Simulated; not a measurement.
**MoPt under changes of volume**

One of the cells (15.605 Å³/atom); the others are scaled copies at fixed shape and fractional positions:

```
Pt Mo
1.0
     2.82147    0.00000    0.00000
    -1.41074    2.44347    0.00000
     0.00000    0.00000    4.52709
Pt Mo
1 1
Cartesian
  0.0000 1.6290 2.2635
  1.4107 0.8145 0.0000
```

The cell comes from a database or a generator and needn't be the stable form of this composition.

| Item | Value |
| --- | --- |
| Program | unnamed code |
| Functional | r2SCAN |
| Potentials or basis | built-in PAW |
| Cutoff | 500 eV (not typed: the program's choice for these potentials) |
| k mesh | 11 × 11 × 6 |
| Occupations | fermi-dirac, width 0.05 eV |
| Spin | no spin polarisation |

```tsv
volume (Å³/atom)	energy over the lowest point (meV/atom)	pressure (GPa)
14.669	19.44	11.7
14.981	3.45	4.9
15.293	0.00	-1.2
15.605	?	?
15.917	25.26	-11.3
16.230	51.60	-15.6
16.542	85.74	-19.3
```

Task: What does the run at 15.605 Å³/atom give?

Result: Energy over the lowest point 7.68 meV/atom; pressure -6.5 GPa.

Worked out: A Birch-Murnaghan fit of order 3 (a polynomial in V^(-2/3)) to the other rows has its minimum at 15.23 Å³/atom with B0 = V·E''(V) = 285 GPa and B' = 4.8 at fixed shape and positions, which overstates the stiffness. It gives 7.68 meV/atom at 15.605 Å³/atom, against the run's 7.68, and -dE/dV = -6.6 GPa, against -6.5.

Energies are extrapolated to zero smearing.

Caveats: the PAW data sets come from PBE, with cores solved anew for the run's functional, which leaves a small shift of forces and pressure.

Run times: 7 timed runs behind this (r2SCAN single point; inputs of 2 atoms) took 4.1 to 7.1 s of wall time each (median 5.8 s), on 2 threads of Intel Xeon at 2.7 GHz. Launch command: `dft run input.yaml --threads 2 --pin off --max-ram 5632MiB --backend cpu --events-out ev --progress --plain --runs-dir out`. The hosts were shared with other jobs. The program was a development build.
